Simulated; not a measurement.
## BaTe: the effect of functional

BaTe:

```
CELL_PARAMETERS angstrom
0.00000 3.34039 3.34039
3.34039 0.00000 3.34039
3.34039 3.34039 0.00000
ATOMIC_POSITIONS crystal
Ba 0.00000 0.00000 0.00000
Te 0.50000 0.50000 0.50000
```

The cell isn't the ideal one: volume scaled by 0.94.

Alike in all runs:

```yaml
Program: an electronic-structure code
Task: single point
Potentials_or_basis: all-electron LAPW, scalar-relativistic
Basis_error_allowed: 0.001 eV/atom
k_mesh: 7 × 7 × 7
Occupations: fermi-dirac, width 0.05 eV
Spin: no spin polarisation
```

```csv
functional,cutoff,gap on the mesh (eV),pressure (GPa)
LDA,143 eV (chosen from the basis error),1.21,3.5
PBEsol,144 eV (chosen from the basis error),?,?
r2SCAN,143 eV (chosen from the basis error),1.67,7.4
```

Q: What does the run with functional PBEsol give?

A: gap on the mesh 1.23 eV; pressure 4.8 GPa.

Caveats: spin-orbit coupling is left out, which moves the levels of the heavy elements; an odd mesh through Γ misses points on the zone boundary, where band edges often lie.

Runs at the PBE level aren't shown here.

Wall times with 2 atoms in the input: PBEsol single point, 3.8 s; LDA single point, 5 s; r2SCAN single point, 6.5 s. They ran on one thread of Intel Xeon 6975P-C (Granite Rapids). This isn't a like-for-like benchmark. The hosts were shared, so the times are rough. The program was a development build.
